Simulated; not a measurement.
# GaAgS2: a relaxation, part 2 of 3

Aim: relax the cell and atoms of GaAgS2.

DFT PBEsol, scalar-relativistic, plane waves, PAW. Earlier steps stand in the parts before.

## 3. Coarse relaxation

Input file input.yaml:

```yaml
crystal:
  lattice:
    - [-2.877, 2.877, 5.1475]
    - [2.877, -2.877, 5.1475]
    - [2.877, 2.877, -5.1475]
  atoms:
    - { symbol: Ga, position: [0.5, 0.5, 0.0] }
    - { symbol: Ga, position: [0.25, 0.75, 0.5] }
    - { symbol: Ag, position: [0.0, 0.0, 0.0] }
    - { symbol: Ag, position: [0.75, 0.25, 0.5] }
    - { symbol: S, position: [0.375, 0.429, 0.554] }
    - { symbol: S, position: [0.571, 0.125, 0.946] }
    - { symbol: S, position: [0.875, 0.821, 0.446] }
    - { symbol: S, position: [0.179, 0.625, 0.054] }
basis:
  ecutwfc: 420
kpoints:
  mp_grid: { grid: [6, 6, 6] }
hamiltonian:
  xc: pbesol
scf:
  occupations: { method: gaussian, width: 0.1 }
output:
  forces: true
  stress: true
  eigenvalues: true
relax:
  adjacent_minimum: "off"
  f_tol: 0.05
  max_steps: 80
  cell: { stress_tol: 0.5 }
```

Started as:

```bash
> dft run input.yaml --threads 2 --pin off --max-ram 5120MiB --backend cpu --events-out ev --progress --plain --runs-dir out
```

Output:

```text
Warning: RAYON_NUM_THREADS=2 ignored (pool sized by the plan → 2); use --threads N
Engine: dft, x86_64-unknown-linux-gnu
Pseudopotentials: kind: paw
Pseudopotential: Ga, paw, valence charge 13, recommended cutoff 420 eV (normal), Ga.paw
Pseudopotential: Ag, paw, valence charge 19, recommended cutoff 420 eV (normal), Ag.paw
Pseudopotential: S, paw, valence charge 6, recommended cutoff 420 eV (normal), S.paw
Functional definition: PBEsol
  exchange = pbesol_x
  correlation = pbesol_c
Crystal: 8 atoms, lattice volume = 170.426 Å³
Basis set: ecut = 420 eV, 3329 PW (Γ), exchange–correlation on 90×90×90 points (8 copies of the dense FFT grid, shifted against one another)
Bands: 53, of which v1, the nominal top of the filled ones, is band 44 counted from 1 (43 counted from 0)
Symmetry: 8 space group operations
Space group: I-42d (ITA 122), of the structure as read, at distance tolerance 5.5e-5 Å
k-points: 30 of 216 (time reversal used)
Non-local potential: Ga, projectors of the file, l = 0: 2, l = 1: 2, l = 2: 3, l = 3: 1
Non-local potential: Ag, projectors of the file, l = 0: 3, l = 1: 2, l = 2: 2, l = 3: 1
Non-local potential: S, projectors of the file, l = 0: 2, l = 1: 2, l = 2: 2
PAW form: soft (Blöchl's): semilocal exchange-correlation on the pseudo side does not see the compensation charge
PAW frozen core: Ga, regenerated for the run's functional, and the local potential with it (the file was generated under x = pbe(κ = 0.804, μ = 0.2195149727645171), c = pbe(β = 0.06672455060314922))
PAW frozen core: Ag, regenerated for the run's functional, and the local potential with it (the file was generated under x = pbe(κ = 0.804, μ = 0.2195149727645171), c = pbe(β = 0.06672455060314922))
PAW frozen core: S, regenerated for the run's functional, and the local potential with it (the file was generated under x = pbe(κ = 0.804, μ = 0.2195149727645171), c = pbe(β = 0.06672455060314922))
PAW one-centre angular grid: Ga, 590 points (default); XC on 64 Gauss nodes
PAW one-centre angular grid: Ag, 590 points (default); XC on 64 Gauss nodes
PAW one-centre angular grid: S, 110 points (default); XC on 64 Gauss nodes
Initial density: superposition of atomic densities (neutral atoms: chi_scale 0, normalization atom), corrected by the library's trained network
Initial wavefunctions: pseudopotential atomic-orbital guess
Functional: x = pbesol(κ = 0.804, μ = 0.12345679012345678), c = pbesol(β = 0.046)
SCF iter   1: F=—  HF=-26074.345190 eV  |F-HF|=—  |Δ(HF+E_count)|=         —  Δρ=5.92e-3  dr2=6.96e-2  ethr=1.77e-3  ⟨swp⟩=6.6  Hψ=6013  notcnv=0  defer=1
preconditioner: auto → Resta (q_TF=auto, 2.444 Å⁻¹)  ε∞=5.1  [insulator: Δε(μ)=1.205 eV  Ē_g=11.897 eV  σ=0.100 eV  W_gap=1.00  n_scr=36 (ndim 8)  ℏωp=24.1 eV  f_vac=0.042  D(μ)=0.00/eV (n_scr^D=0)  ε∞_Penn≈5.1]
SCF iter   2: F=—  HF=-26074.327354 eV  |F-HF|=—  |Δ(HF+E_count)|=   1.78e-2  Δρ=2.00e-3  dr2=9.33e-3  ethr=7.90e-5  ⟨swp⟩=2.3  Hψ=2730  notcnv=0  defer=1
SCF iter   3: F=—  HF=-26074.325271 eV  |F-HF|=—  |Δ(HF+E_count)|=   2.08e-3  Δρ=7.19e-4  dr2=1.12e-3  ethr=1.06e-5  ⟨swp⟩=2.0  Hψ=2185  notcnv=0  defer=1
SCF iter   4: F=—  HF=-26074.325161 eV  |F-HF|=—  |Δ(HF+E_count)|=   1.10e-4  Δρ=2.72e-4  dr2=1.45e-4  ethr=1.27e-6  ⟨swp⟩=2.3  Hψ=2462  notcnv=0  defer=1
SCF iter   5: F=—  HF=-26074.325231 eV  |F-HF|=—  |Δ(HF+E_count)|=   7.06e-5  Δρ=1.29e-4  dr2=2.47e-5  ethr=1.64e-7  ⟨swp⟩=2.0  Hψ=2519  notcnv=0  defer=1
SCF iter   6: F=—  HF=-26074.325304 eV  |F-HF|=—  |Δ(HF+E_count)|=   7.23e-5  Δρ=4.64e-5  dr2=2.63e-6  ethr=2.80e-8  ⟨swp⟩=2.0  Hψ=2568  notcnv=0  defer=1
SCF iter   7: F=—  HF=-26074.325308 eV  |F-HF|=—  |Δ(HF+E_count)|=   3.95e-6  Δρ=8.78e-6  dr2=1.17e-7  ethr=2.99e-9  ⟨swp⟩=2.0  Hψ=2272  notcnv=0  defer=1
SCF iter   8: F=-26074.325308 eV  HF=-26074.325308 eV  |F-HF|=5.45e-9  |Δ(HF+E_count)|=   1.91e-7  Δρ=1.44e-6  dr2=2.50e-9  ethr=1.14e-10  ⟨swp⟩=9.1  Hψ=6302  notcnv=0
SCF 1 converged in 8 iterations: F = -26074.325308 eV  dr2 = 2.50e-9
relax step   1: F+E_penalty+E_count = -26074.32530790 eV  Δ(F+E_penalty+E_count) = +0.000e0 eV  max|allowed force component| = 1.129e0 eV/Å  Δτ_max = 0.0000 Å  P = +0.437 GPa  Ω = 170.426 Å³  (8 SCF iters, dr2 threshold 1.00e-7 eV, accepted)
Crystal: 8 atoms, lattice volume = 166.306 Å³
Basis set: ecut = 420 eV, 3273 PW (Γ), exchange–correlation on 90×90×90 points (8 copies of the dense FFT grid, shifted against one another)
Initial density: handed on by an earlier stage of this run
Initial wavefunctions: those handed on with the density
iter 1 solved again at ethr=4.13e-5 eV; its pass at ethr=3.10e-3 eV (dr2=3.63e-2 eV) is discarded
SCF iter   1: F=—  HF=-26074.597965 eV  |F-HF|=—  |Δ(HF+E_count)|=         —  Δρ=5.60e-3  dr2=3.63e-2  ethr=4.13e-5  ⟨swp⟩=1.0  Hψ=8052  notcnv=0
preconditioner: auto → Resta (q_TF=auto, 2.454 Å⁻¹)  ε∞=5.1  [insulator: Δε(μ)=1.053 eV  Ē_g=12.010 eV  σ=0.100 eV  W_gap=1.00  n_scr=34 (ndim 8)  ℏωp=24.4 eV  f_vac=0.028  D(μ)=0.00/eV (n_scr^D=0)  ε∞_Penn≈5.1]
SCF iter   2: F=—  HF=-26074.591215 eV  |F-HF|=—  |Δ(HF+E_count)|=   6.75e-3  Δρ=2.57e-3  dr2=5.37e-3  ethr=4.12e-5  ⟨swp⟩=2.0  Hψ=2124  notcnv=0
SCF iter   3: F=—  HF=-26074.590587 eV  |F-HF|=—  |Δ(HF+E_count)|=   6.28e-4  Δρ=1.14e-3  dr2=1.30e-3  ethr=6.10e-6  ⟨swp⟩=1.0  Hψ=1590  notcnv=0
SCF iter   4: F=—  HF=-26074.590508 eV  |F-HF|=—  |Δ(HF+E_count)|=   7.93e-5  Δρ=2.06e-4  dr2=5.60e-5  ethr=1.47e-6  ⟨swp⟩=2.3  Hψ=2513  notcnv=0
SCF iter   5: F=—  HF=-26074.590564 eV  |F-HF|=—  |Δ(HF+E_count)|=   5.63e-5  Δρ=7.57e-5  dr2=1.16e-5  ethr=6.36e-8  ⟨swp⟩=2.1  Hψ=2584  notcnv=0
SCF iter   6: F=—  HF=-26074.590565 eV  |F-HF|=—  |Δ(HF+E_count)|=   1.35e-6  Δρ=2.82e-5  dr2=1.69e-6  ethr=1.31e-8  ⟨swp⟩=2.0  Hψ=2663  notcnv=0
SCF iter   7: F=-26074.590567 eV  HF=-26074.590566 eV  |F-HF|=8.27e-8  |Δ(HF+E_count)|=   1.15e-6  Δρ=6.13e-6  dr2=9.23e-8  ethr=9.09e-10  ⟨swp⟩=5.3  Hψ=6268  notcnv=0
SCF 2 converged in 7 iterations: F = -26074.590567 eV  dr2 = 9.23e-8
relax step   2: F+E_penalty+E_count = -26074.59056652 eV  Δ(F+E_penalty+E_count) = -2.653e-1 eV  max|allowed force component| = 3.228e-1 eV/Å  Δτ_max = 0.0946 Å  P = +0.810 GPa  Ω = 166.306 Å³  energy of the carried Pulay correction = +7.587e-4 eV  (7 SCF iters, dr2 threshold 8.00e-7 eV, accepted)
Crystal: 8 atoms, lattice volume = 167.527 Å³
iter 1 solved again at ethr=3.39e-6 eV; its pass at ethr=3.10e-3 eV (dr2=2.98e-3 eV) is discarded
SCF iter   1: F=—  HF=-26074.620477 eV  |F-HF|=—  |Δ(HF+E_count)|=         —  Δρ=1.71e-3  dr2=3.05e-3  ethr=3.39e-6  ⟨swp⟩=2.0  Hψ=7214  notcnv=0
preconditioner: auto → Resta (q_TF=auto, 2.451 Å⁻¹)  ε∞=5.1  [insulator: Δε(μ)=0.931 eV  Ē_g=11.982 eV  σ=0.100 eV  W_gap=1.00  n_scr=36 (ndim 8)  ℏωp=24.3 eV  f_vac=0.033  D(μ)=0.00/eV (n_scr^D=0)  ε∞_Penn≈5.1]
SCF iter   2: F=—  HF=-26074.620090 eV  |F-HF|=—  |Δ(HF+E_count)|=   3.87e-4  Δρ=8.86e-4  dr2=8.11e-4  ethr=3.39e-6  ⟨swp⟩=3.0  Hψ=2908  notcnv=0
SCF iter   3: F=—  HF=-26074.620059 eV  |F-HF|=—  |Δ(HF+E_count)|=   3.16e-5  Δρ=3.01e-4  dr2=1.16e-4  ethr=9.22e-7  ⟨swp⟩=2.3  Hψ=1981  notcnv=0
SCF iter   4: F=—  HF=-26074.620135 eV  |F-HF|=—  |Δ(HF+E_count)|=   7.59e-5  Δρ=5.36e-5  dr2=3.85e-6  ethr=1.32e-7  ⟨swp⟩=2.0  Hψ=2850  notcnv=0
SCF iter   5: F=-26074.620137 eV  HF=-26074.620137 eV  |F-HF|=3.28e-8  |Δ(HF+E_count)|=   1.90e-6  Δρ=1.45e-5  dr2=3.70e-7  ethr=9.09e-10  ⟨swp⟩=6.0  Hψ=6877  notcnv=0
SCF 3 converged in 5 iterations: F = -26074.620137 eV  dr2 = 3.70e-7
relax step   3: F+E_penalty+E_count = -26074.62013676 eV  Δ(F+E_penalty+E_count) = -2.957e-2 eV  max|allowed force component| = 7.630e-3 eV/Å  Δτ_max = 0.0328 Å  P = -0.003 GPa  Ω = 167.527 Å³  energy of the carried Pulay correction = +5.318e-4 eV  (5 SCF iters, dr2 threshold 8.00e-7 eV, accepted)
Initial wavefunctions: pseudopotential atomic-orbital guess (no wavefunctions were taken with the density)
iter 1 solved again at ethr=2.37e-7 eV; its pass at ethr=3.10e-3 eV (dr2=2.08e-4 eV) is discarded
SCF iter   1: F=—  HF=-26074.619346 eV  |F-HF|=—  |Δ(HF+E_count)|=         —  Δρ=1.06e-4  dr2=8.98e-7  ethr=2.37e-7  ⟨swp⟩=3.0  Hψ=9733  notcnv=0
preconditioner: auto → Resta (q_TF=auto, 2.451 Å⁻¹)  ε∞=5.1  [insulator: Δε(μ)=0.937 eV  Ē_g=11.985 eV  σ=0.100 eV  W_gap=1.00  n_scr=36 (ndim 8)  ℏωp=24.3 eV  f_vac=0.033  D(μ)=0.00/eV (n_scr^D=0)  ε∞_Penn≈5.1]
SCF iter   2: F=—  HF=-26074.619561 eV  |F-HF|=—  |Δ(HF+E_count)|=   2.14e-4  Δρ=5.52e-5  dr2=4.95e-7  ethr=1.02e-9  ⟨swp⟩=2.0  Hψ=2710  notcnv=0
SCF iter   3: F=—  HF=-26074.619598 eV  |F-HF|=—  |Δ(HF+E_count)|=   3.70e-5  Δρ=2.36e-5  dr2=1.21e-7  ethr=5.62e-10  ⟨swp⟩=2.0  Hψ=1890  notcnv=0
SCF iter   4: F=—  HF=-26074.619606 eV  |F-HF|=—  |Δ(HF+E_count)|=   8.23e-6  Δρ=3.00e-6  dr2=1.09e-8  ethr=1.37e-10  ⟨swp⟩=2.0  Hψ=2657  notcnv=0
SCF iter   5: F=-26074.619606 eV  HF=-26074.619606 eV  |F-HF|=3.41e-9  |Δ(HF+E_count)|=   7.39e-8  Δρ=1.99e-6  dr2=6.83e-9  ethr=9.09e-12  ⟨swp⟩=5.3  Hψ=5912  notcnv=0
SCF 4 converged in 5 iterations: F = -26074.619606 eV  dr2 = 6.83e-9
relax step   4: F+E_penalty+E_count = -26074.61960598 eV  Δ(F+E_penalty+E_count) = +5.308e-4 eV  max|allowed force component| = 7.562e-3 eV/Å  Δτ_max = 0.0000 Å  P = -0.003 GPa  Ω = 167.527 Å³  stress off target by 2.97e-1 GPa  SCF on the basis re-selected at this cell (its energy is not comparable with the rows above)  (5 SCF iters)
basis re-selected at this cell: Δ(F+E_penalty+E_count) = +5.308e-4 eV, ΔP = -0.000 GPa vs the last step (what re-selecting the basis moved, of the pressure what is left beyond the Pulay correction that the steps carried, after the strain that the cell walked since its last selection, with what the two solves' SCF thresholds leave and, on support functions, any second-order correction that the steps lacked; it is no measure of the basis error at this ecutwfc). This SCF's stress stands 2.97e-1 GPa from its target on what of the cell is left free (relax.cell.stress_tol is 5.00e-1 GPa) and its largest allowed force component is 7.56e-3 eV/Å (relax.f_tol is 5.00e-2 eV/Å): within both
SCF converged after 5 iterations
Free energy (F): -26074.619606 eV
Harris-Foulkes:  -26074.619606 eV  (|F-HF|=3.41e-9)
Internal energy: -26074.619606 eV  (E = F + TS)
E sigma→0 (E₀):  -26074.619606 eV
Fermi energy:    8.064384 eV
--- Per-component energies (eV) ---
  E_band       = -888.937720
  E_kinetic    = 1714.428272
  E_local      = -11226.440721  (includes V_loc(G=0)·N_el)
  E_nonlocal   = 1138.429019
  E_hartree    = 5046.273698
  E_xc         = -886.211215
  E_vxc        = -931.143970  (∫ρ·V_xc dr)
  E_paw        = -13912.348905  (= ΣΔE_a)
  E_vpaw       = -1676.765433  (= ΣTr[D̂ρ^β])
  E_aug_tail   = 0.000360  (compensation charges beyond the density's cutoff)
  E_ewald      = -7951.369345
  E_core_change = 2.619231  (= ΣΔE_core)
  E_smearing   = -0.000000  (= −TS)
  E_closure    = 0.000000  (closes the sum)
  Σ components = -26074.619606   (vs F -26074.619606, Δ=0.00e0)
--- Forces (eV/Å), atoms counted from 1 ---
  atom   1  Ga    -0.00000000     0.00000000    -0.00000000
  atom   2  Ga    -0.00000000     0.00000000    -0.00000000
  atom   3  Ag     0.00000000     0.00000000     0.00000000
  atom   4  Ag     0.00000000     0.00000000     0.00000000
  atom   5  S      0.00756215     0.00000000    -0.00000000
  atom   6  S     -0.00000000    -0.00756215     0.00000000
  atom   7  S     -0.00756215     0.00000000     0.00000000
  atom   8  S     -0.00000000     0.00756215    -0.00000000
  max |Σ_I F_I| component: 2.52e-17 eV/Å
--- Stress (GPa, compression-positive) ---
       -0.152768      -0.000000      -0.000000
       -0.000000      -0.152768       0.000000
       -0.000000       0.000000       0.296677
  P = ⅓ Tr σ = -0.0030 GPa (-0.030 kbar)
--- Band table (eV; the first three rows and the last of 30) ---
  k-point 0: bands = ["-82.9815", "-82.9814", "-46.5325", "-46.5307", "-46.5064", "-46.5064", "-46.5055", "-46.5055", "-7.4736", "-7.4714", "-7.4714", "-7.2737", "-7.2556", "-7.2556", "-7.1898", "-7.1830", "-7.1733", "-7.1608", "-6.4048", "-4.6340", "-4.6340", "-4.5568", "-0.0048", "2.1187", "2.7225", "2.7737", "3.1159", "3.1159", "3.2959", "3.4937", "3.4937", "3.7235", "4.1134", "4.1134", "4.3965", "4.5536", "4.9387", "5.2122", "5.6044", "5.6044", "5.7717", "7.3125", "7.3125", "7.5961", "8.5327", "10.1425", "10.8674", "12.3045", "12.4117", "12.4117", "12.9652", "13.0516", "13.0516"]
  k-point 1: bands = ["-82.9815", "-82.9814", "-46.5324", "-46.5309", "-46.5064", "-46.5064", "-46.5055", "-46.5055", "-7.4761", "-7.4755", "-7.4615", "-7.2840", "-7.2716", "-7.2574", "-7.1875", "-7.1813", "-7.1736", "-7.1620", "-6.2540", "-4.7645", "-4.6916", "-4.5748", "0.1334", "1.7806", "2.6763", "2.7873", "2.9098", "3.2045", "3.4769", "3.6200", "3.7578", "3.9057", "3.9293", "4.2287", "4.4756", "4.7336", "4.7549", "4.9624", "5.4259", "5.9795", "6.0917", "6.3538", "7.2233", "7.2914", "9.4594", "10.5371", "11.4686", "11.6662", "12.2295", "12.5952", "12.9950", "13.2047", "13.2934"]
  k-point 2: bands = ["-82.9814", "-82.9814", "-46.5321", "-46.5312", "-46.5062", "-46.5062", "-46.5057", "-46.5057", "-7.4821", "-7.4800", "-7.4351", "-7.3376", "-7.2697", "-7.2615", "-7.1824", "-7.1768", "-7.1748", "-7.1657", "-5.8809", "-5.0637", "-4.7798", "-4.6563", "0.4601", "1.2801", "2.5395", "2.8471", "2.9103", "3.2619", "3.4327", "3.5924", "3.6766", "3.8204", "4.0488", "4.2314", "4.5521", "4.8516", "4.9341", "5.0128", "5.9052", "6.0215", "6.1198", "6.5065", "6.9930", "7.0610", "10.0813", "10.5308", "11.3480", "11.4168", "12.6441", "12.8356", "13.0043", "13.3259", "13.4301"]
  k-point 29: bands = ["-82.9814", "-82.9814", "-46.5317", "-46.5317", "-46.5066", "-46.5066", "-46.5053", "-46.5053", "-7.4749", "-7.4749", "-7.4031", "-7.4031", "-7.2457", "-7.2457", "-7.1902", "-7.1902", "-7.1649", "-7.1649", "-5.5808", "-5.5808", "-4.6666", "-4.6666", "0.9292", "0.9292", "2.9456", "2.9456", "3.3417", "3.3417", "3.4253", "3.4253", "3.9154", "3.9154", "4.1977", "4.1977", "4.3397", "4.3397", "4.8461", "4.8461", "6.1252", "6.1252", "6.4148", "6.4148", "6.6593", "6.6593", "10.5457", "10.5457", "10.5730", "10.5730", "11.2721", "11.2721", "12.3288", "12.3288", "14.7741"]
--- Relaxed structure (3 steps of the walk, 3 accepted, 1 SCFs on fresh bases) ---
  F+E_penalty+E_count = -26074.61960598 eV   max|allowed force component| = 7.562e-3 eV/Å   (the final SCF, on the basis selected at the relaxed cell)
  cell:  # Å, volume = 167.5273 Å³
    - [-2.8415525709006455, 2.8415525709006455, 5.186975839979202]
    - [2.8415525709006455, -2.8415525709006455, 5.186975839979202]
    - [2.8415525709006455, 2.8415525709006455, -5.186975839979202]
  atoms:
    - { symbol: Ga, position: [0.5, 0.5, 7.537032829235361e-19] }
    - { symbol: Ga, position: [0.24999999999999997, 0.75, 0.4999999999999999] }
    - { symbol: Ag, position: [6.029626263388267e-19, 1.5074065658470812e-19, 7.537032829235348e-19] }
    - { symbol: Ag, position: [0.75, 0.24999999999999997, 0.4999999999999999] }
    - { symbol: S, position: [0.37499999999999994, 0.40686490428378824, 0.5318649042837883] }
    - { symbol: S, position: [0.5931350957162117, 0.12499999999999994, 0.9681350957162117] }
    - { symbol: S, position: [0.875, 0.8431350957162117, 0.4681350957162117] }
    - { symbol: S, position: [0.15686490428378838, 0.625, 0.0318649042837883] }
```

It took 34 s on 2 threads of INTEL XEON PLATINUM 8581C at 2.10GHz (Emerald Rapids), shared host; peak memory 0.61 GiB.

Relaxation path:

```
step  energy from step 1 (eV/cell)  largest force component (eV/Å)  pressure (GPa)  volume (Å³)
   1                        0.0000                          1.1288            0.44       170.43
   2                       -0.2653                          0.3228            0.81       166.31
   3                       -0.2948                          0.0076            0.00       167.53
   4                       -0.2943                          0.0076            0.00       167.53
```

Step 1 is the start. Step 4 repeats the geometry before it on a plane-wave basis chosen anew for that cell, so its energy need not be comparable with the rows above.

Lengths and angles in the start's conventional setting:

|  | before | after | change |
| --- | --- | --- | --- |
| a (Å) | 5.754 | 5.683 | -1.2 % |
| b (Å) | 5.754 | 5.683 | -1.2 % |
| c (Å) | 10.295 | 10.374 | +0.8 % |
| volume (Å³/atom) | 21.30 | 20.94 | -1.7 % |
| shortest distance (Å) | 2.235 | 2.288 | +2.4 % |
| space group (0.01 Å) | I-42d | I-42d | same |

The run keeps the 8 symmetry operations of the start, so it could not have lowered the symmetry.

(Part 2 of 3 ends here.)
